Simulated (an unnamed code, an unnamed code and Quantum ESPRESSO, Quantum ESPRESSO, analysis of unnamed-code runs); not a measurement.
# Al_N in AlN (P6_3mc): one cell, two programs (unnamed code and Quantum ESPRESSO)

How far apart do two plane-wave programs put the levels and formation energies of Al_N in AlN (P6_3mc)? Both take a cell of 72 host atoms with 1 N taken out and 1 Al put in.

Calculated with the unnamed code and Quantum ESPRESSO; two programs on one cell.

## Step 1: The starting structure

The cell holds 72 atoms: 37 Al and 35 N. Cell: a = 9.345 Å, b = 9.345 Å, c = 9.978 Å, α = 90.0°, β = 90.0°, γ = 120.0°. It derives from AlN (space group P6_3mc). Nearest the centre at fractional (0.556, 0.444, 0.440): Al35 at 0.00 Å, Al26 at 1.89 Å, Al58 at 1.89 Å, Al34 at 1.89 Å, Al33 at 1.90 Å, N32 at 3.08 Å, N28 at 3.08 Å, N64 at 3.08 Å.

Structure file:

```xyz
72
Lattice="9.3450 0.0000 0.0000 -4.6725 8.0930 0.0000 0.0000 0.0000 9.9778" Properties=species:S:1:pos:R:3 pbc="T T T"
Al    1.5575    0.8992    2.4901
Al    0.0000    1.7984    4.9845
N     1.5575    0.8992    4.3946
N     0.0000    1.7984    1.9002
Al    1.5575    0.8992    7.4790
Al    0.0000    1.7984    9.9734
N     1.5575    0.8992    9.3835
N     0.0000    1.7984    6.8891
Al    0.0000    3.5969    2.4901
Al   -1.5575    4.4961    4.9845
N     0.0000    3.5969    4.3946
N    -1.5575    4.4961    1.9002
Al    0.0000    3.5969    7.4790
Al   -1.5575    4.4961    9.9734
N     0.0000    3.5969    9.3835
N    -1.5575    4.4961    6.8891
Al   -1.5575    6.2945    2.4901
Al   -3.1150    7.1938    4.9845
N    -1.5575    6.2945    4.3946
N    -3.1150    7.1938    1.9002
Al   -1.5575    6.2945    7.4790
Al   -3.1150    7.1938    9.9734
N    -1.5575    6.2945    9.3835
N    -3.1150    7.1938    6.8891
Al    4.6725    0.8992    2.4901
Al    3.1150    1.7984    4.9845
N     4.6725    0.8992    4.3946
N     3.1150    1.7984    1.9002
Al    4.6725    0.8992    7.4790
Al    3.1150    1.7984    9.9734
N     4.6725    0.8992    9.3835
N     3.1150    1.7984    6.8891
Al    3.1150    3.5969    2.4901
Al    1.5575    4.4961    4.9845
Al    3.1150    3.5969    4.3946
N     1.5575    4.4961    1.9002
Al    3.1150    3.5969    7.4790
Al    1.5575    4.4961    9.9734
N     3.1150    3.5969    9.3835
N     1.5575    4.4961    6.8891
Al    1.5575    6.2945    2.4901
Al    0.0000    7.1938    4.9845
N     1.5575    6.2945    4.3946
N     0.0000    7.1938    1.9002
Al    1.5575    6.2945    7.4790
Al    0.0000    7.1938    9.9734
N     1.5575    6.2945    9.3835
N     0.0000    7.1938    6.8891
Al    7.7875    0.8992    2.4901
Al    6.2300    1.7984    4.9845
N     7.7875    0.8992    4.3946
N     6.2300    1.7984    1.9002
Al    7.7875    0.8992    7.4790
Al    6.2300    1.7984    9.9734
N     7.7875    0.8992    9.3835
N     6.2300    1.7984    6.8891
Al    6.2300    3.5969    2.4901
Al    4.6725    4.4961    4.9845
N     6.2300    3.5969    4.3946
N     4.6725    4.4961    1.9002
Al    6.2300    3.5969    7.4790
Al    4.6725    4.4961    9.9734
N     6.2300    3.5969    9.3835
N     4.6725    4.4961    6.8891
Al    4.6725    6.2945    2.4901
Al    3.1150    7.1938    4.9845
N     4.6725    6.2945    4.3946
N     3.1150    7.1938    1.9002
Al    4.6725    6.2945    7.4790
Al    3.1150    7.1938    9.9734
N     4.6725    6.2945    9.3835
N     3.1150    7.1938    6.8891
```

Screening for the image-charge correction: ε∞ = (4.51, 4.51, 4.73) along x, y and z, ε0 = (8.19, 8.19, 9.69) along x, y and z, from a response run on this crystal (DFPT, PBEsol, ph.x of Quantum ESPRESSO) at that run's own cell.

The cell's shortest repeat is 9.3 Å.

## Step 2: unnamed code: the charge states

Each charge needs its own total energy at its own relaxed structure. The first state starts from small random displacements of the atoms near the defect, and the others from the structure of a charge already relaxed. A uniform background keeps charged cells neutral.

Method: plane-wave PAW DFT, PBEsol. One state in full; the table below says how the others differ.

input.yaml

```yaml
crystal:
  lattice:
    - [9.3449670082, 8.62e-08, 0.0]
    - [-4.6724835787, 8.0929787835, 0.0]
    - [0.0, 0.0, 9.9778324024]
  atoms:
    - { symbol: Al, position: [0.2222222222, 0.1111111111, 0.249560765] }
    - { symbol: Al, position: [0.1111111111, 0.2222222222, 0.499560765] }
    - { symbol: "N", position: [0.2276550402, 0.1146757909, 0.4426892277] }
    - { symbol: "N", position: [0.1111111111, 0.2222222222, 0.190439235] }
    - { symbol: Al, position: [0.2222222222, 0.1111111111, 0.749560765] }
    - { symbol: Al, position: [0.1111111111, 0.2222222222, 0.999560765] }
    - { symbol: "N", position: [0.2222222222, 0.1111111111, 0.940439235] }
    - { symbol: "N", position: [0.1111111111, 0.2222222222, 0.690439235] }
    - { symbol: Al, position: [0.2222222222, 0.4444444444, 0.249560765] }
    - { symbol: Al, position: [0.1111111111, 0.5555555556, 0.499560765] }
    - { symbol: "N", position: [0.2284000582, 0.4475169397, 0.4404910075] }
    - { symbol: "N", position: [0.1111111111, 0.5555555556, 0.190439235] }
    - { symbol: Al, position: [0.2222222222, 0.4444444444, 0.749560765] }
    - { symbol: Al, position: [0.1111111111, 0.5555555556, 0.999560765] }
    - { symbol: "N", position: [0.2222222222, 0.4444444444, 0.940439235] }
    - { symbol: "N", position: [0.1111111111, 0.5555555556, 0.690439235] }
    - { symbol: Al, position: [0.2222222222, 0.7777777778, 0.249560765] }
    - { symbol: Al, position: [0.1111111111, 0.8888888889, 0.499560765] }
    - { symbol: "N", position: [0.2222222222, 0.7777777778, 0.440439235] }
    - { symbol: "N", position: [0.1111111111, 0.8888888889, 0.190439235] }
    - { symbol: Al, position: [0.2222222222, 0.7777777778, 0.749560765] }
    - { symbol: Al, position: [0.1111111111, 0.8888888889, 0.999560765] }
    - { symbol: "N", position: [0.2222222222, 0.7777777778, 0.940439235] }
    - { symbol: "N", position: [0.1111111111, 0.8888888889, 0.690439235] }
    - { symbol: Al, position: [0.5555555556, 0.1111111111, 0.249560765] }
    - { symbol: Al, position: [0.4453269669, 0.2255798338, 0.503700622] }
    - { symbol: "N", position: [0.5525579055, 0.1077986003, 0.4364001531] }
    - { symbol: "N", position: [0.4422908034, 0.2245717757, 0.1870096767] }
    - { symbol: Al, position: [0.5555555556, 0.1111111111, 0.749560765] }
    - { symbol: Al, position: [0.4444444444, 0.2222222222, 0.999560765] }
    - { symbol: "N", position: [0.5555555556, 0.1111111111, 0.940439235] }
    - { symbol: "N", position: [0.4500122783, 0.2259717215, 0.688464723] }
    - { symbol: Al, position: [0.555314676, 0.4421399274, 0.2541311885] }
    - { symbol: Al, position: [0.4425964907, 0.5596963102, 0.5001640109] }
    - { symbol: Al, position: [0.5609027811, 0.4496302494, 0.4395647331] }
    - { symbol: "N", position: [0.4455935821, 0.5521233696, 0.1872517078] }
    - { symbol: Al, position: [0.5503357216, 0.4446538609, 0.7500233285] }
    - { symbol: Al, position: [0.4444444444, 0.5555555556, 0.999560765] }
    - { symbol: "N", position: [0.5555555556, 0.4444444444, 0.940439235] }
    - { symbol: "N", position: [0.4424804621, 0.5497000829, 0.6917583829] }
    - { symbol: Al, position: [0.5555555556, 0.7777777778, 0.249560765] }
    - { symbol: Al, position: [0.4444444444, 0.8888888889, 0.499560765] }
    - { symbol: "N", position: [0.5578916713, 0.7827126631, 0.4434516677] }
    - { symbol: "N", position: [0.4444444444, 0.8888888889, 0.190439235] }
    - { symbol: Al, position: [0.5555555556, 0.7777777778, 0.749560765] }
    - { symbol: Al, position: [0.4444444444, 0.8888888889, 0.999560765] }
    - { symbol: "N", position: [0.5555555556, 0.7777777778, 0.940439235] }
    - { symbol: "N", position: [0.4444444444, 0.8888888889, 0.690439235] }
    - { symbol: Al, position: [0.8888888889, 0.1111111111, 0.249560765] }
    - { symbol: Al, position: [0.7777777778, 0.2222222222, 0.499560765] }
    - { symbol: "N", position: [0.8888888889, 0.1111111111, 0.440439235] }
    - { symbol: "N", position: [0.7777777778, 0.2222222222, 0.190439235] }
    - { symbol: Al, position: [0.8888888889, 0.1111111111, 0.749560765] }
    - { symbol: Al, position: [0.7777777778, 0.2222222222, 0.999560765] }
    - { symbol: "N", position: [0.8888888889, 0.1111111111, 0.940439235] }
    - { symbol: "N", position: [0.7777777778, 0.2222222222, 0.690439235] }
    - { symbol: Al, position: [0.8888888889, 0.4444444444, 0.249560765] }
    - { symbol: Al, position: [0.7800637501, 0.5539501141, 0.5034398573] }
    - { symbol: "N", position: [0.8846025181, 0.4387602533, 0.4390160399] }
    - { symbol: "N", position: [0.7819858662, 0.5615000481, 0.1897152705] }
    - { symbol: Al, position: [0.8888888889, 0.4444444444, 0.749560765] }
    - { symbol: Al, position: [0.7777777778, 0.5555555556, 0.999560765] }
    - { symbol: "N", position: [0.8888888889, 0.4444444444, 0.940439235] }
    - { symbol: "N", position: [0.7726170662, 0.5534758756, 0.6877244361] }
    - { symbol: Al, position: [0.8888888889, 0.7777777778, 0.249560765] }
    - { symbol: Al, position: [0.7777777778, 0.8888888889, 0.499560765] }
    - { symbol: "N", position: [0.8834394898, 0.7726559065, 0.4397082442] }
    - { symbol: "N", position: [0.7777777778, 0.8888888889, 0.190439235] }
    - { symbol: Al, position: [0.8888888889, 0.7777777778, 0.749560765] }
    - { symbol: Al, position: [0.7777777778, 0.8888888889, 0.999560765] }
    - { symbol: "N", position: [0.8888888889, 0.7777777778, 0.940439235] }
    - { symbol: "N", position: [0.7777777778, 0.8888888889, 0.690439235] }
total_charge: -2
basis:
  ecutwfc: 420
  xc_grid: 2
hamiltonian:
  xc: pbesol
  pseudopotentials: { kind: paw, paw: { folder: soft_1 }, xc_functional: pbe }
kpoints:
  mp_grid: { grid: [1, 1, 1], shift: [0.25, 0.25, 0.25] }
scf:
  occupations: { method: fixed }
  max_iter: 100
output:
  forces: true
  eigenvalues: unsolved
  write_density: true
  write_potential: true
  volumetric_format: npy
relax:
  f_tol: 0.02
  max_steps: 70
```

Launch:

```console
dft run input.yaml --threads 4 --pin off --max-ram 16015MiB --backend cpu --events-out ev --progress --plain --runs-dir out
```

Numbers of over 12 decimals in the logs are rounded to 6 here.

The program printed:

```text
[... repeated set-up lines and file paths are left out, and long positions are rounded to six places ...]
settings of this run that can trade accuracy for cost: output.eigenvalues: unsolved. Do not mix this run's numbers with those of runs without the same settings; the input reference describes each key
The last accepted step is kept in <dir> (removed where the run ends without a failure and the disk answers)
Engine: dft, aarch64-unknown-linux-gnu
Pseudopotentials: kind: paw
Pseudopotential: Al, paw, valence charge 3, recommended cutoff 420 eV (normal), soft_1/Al.paw
Pseudopotential: N, paw, valence charge 5, recommended cutoff 420 eV (normal), soft_1/N.paw
Functional definition: PBEsol
  exchange = pbesol_x
  correlation = pbesol_c
Crystal: 72 atoms, lattice volume = 754.610 Å³
Basis set: ecut = 420 eV, 14781 PW (Γ), exchange–correlation on 128×128×144 points (8 copies of the dense FFT grid, shifted against one another)
[...]
atoms:
    - { symbol: Al, position: [0.226816, 0.113072, 0.252316] }
    - { symbol: Al, position: [0.115424, 0.224431, 0.499927] }
[...]
- { symbol: N, position: [0.213076, 0.446302, 0.442344] }
[...]
- { symbol: Al, position: [0.429731, 0.192552, 0.511832] }
[...]
- { symbol: N, position: [0.438549, 0.210023, 0.705319] }
    - { symbol: Al, position: [0.555897, 0.444402, 0.179507] }
    - { symbol: Al, position: [0.429713, 0.570472, 0.511570] }
    - { symbol: Al, position: [0.555067, 0.444229, 0.414497] }
[...]
- { symbol: N, position: [0.438693, 0.561337, 0.704919] }
    [... 17 atoms left out ...]
    - { symbol: Al, position: [0.807120, 0.570276, 0.511421] }
    [... 5 atoms left out ...]
    - { symbol: N, position: [0.789974, 0.561569, 0.705025] }
    [... 2 atoms left out ...]
    - { symbol: N, position: [0.898767, 0.786664, 0.442109] }
    [... 5 atoms left out ...]
settings of this run that can trade accuracy for cost: output.eigenvalues: unsolved. Do not mix this run's numbers with those of runs without the same settings; the input reference describes each key
[key lines of the parts left out:]
SCF converged after 4 iterations
Free energy (F): -32730.316339 eV
Fermi energy:    9.908552 eV
```

Wall time 2 min (4 threads of Arm Neoverse V1, shared host); peak memory 1.1 GiB; 7.4 min of CPU time.

The runs, on 4 threads of Arm Neoverse V1, shared host:

```
charge  moment held (μB)                k-points   occupations        outcome  force calls  largest force component (eV/Å)     time
    −2           no spin  one point at (¼, ¼, ¼)         fixed      converged           17                          0.0019    2 min
    +2           no spin  one point at (¼, ¼, ¼)         fixed  not converged            -                               -     39 s
    +2           no spin  one point at (¼, ¼, ¼)  0.01 eV wide      converged           19                           0.016  2.4 min
     0           no spin  one point at (¼, ¼, ¼)         fixed  not converged            -                               -     36 s
     0           no spin  one point at (¼, ¼, ¼)  0.01 eV wide      converged           18                           0.018  2.3 min
    −1                 1  one point at (¼, ¼, ¼)         fixed      converged            7                           0.018    2 min
    +1                 1  one point at (¼, ¼, ¼)         fixed      converged           11                           0.010  4.6 min
```

(Part 1 of 2 ends here.)

[Logs are printed without paths, hosts, clocks, repeated set-up lines and the standing remarks that a program may print on its own settings, such as how far it seeks lower states.]

[Hosts, paths, dates, database ids (printed as entryN), source tags and the programs' standing remarks are cut or masked in the printed files.]

[Where a table of states has a column of steps, it counts the stored structures, which are thinned; the runs took as many ionic steps or more.]

[For some hosts the program warned that the k-mesh of the response run may be too coarse for force constants and the static dielectric constant; such warnings are not shown here.]

[This study's Quantum ESPRESSO runs used version 7.5.]
